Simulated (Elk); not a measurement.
The system is ScF3.

```xyz
4
Lattice="4.0125 0.0000 0.0000 0.0000 4.0125 0.0000 0.0000 0.0000 4.0125" Properties=species:S:1:pos:R:3 pbc="T T T"
Sc    0.0000    0.0000    0.0000
F     0.0000    0.0000    2.0062
F     0.0000    2.0062    0.0000
F     2.0062    0.0000    0.0000
```

Base run:

- Program: Elk 11.2.3 (patched build)
- Functional: PBEsol
- Potentials or basis: APW+lo
- rgkmax: 8
- k mesh: 7 × 7 × 7
- Occupations: fermi-dirac, width 0.05 eV
- Spin: no spin polarisation

Its results: band gap on the k mesh 6.30 eV, indirect (least direct gap 6.82 eV).

The run is repeated on the same cell with these changes: functional from PBEsol to LDA. What comes out?

Band gap on the k mesh 6.22 eV, indirect (least direct gap 6.74 eV).

Not every run made on this cell is shown here.

Wall times with 4 atoms in the input: LDA band structure, 18 s on 4 threads of AMD EPYC 9R45 (Zen 5); PBEsol band structure, 36 s on 4 threads of Arm Neoverse V2. This isn't a like-for-like benchmark. The hosts were shared with other jobs.
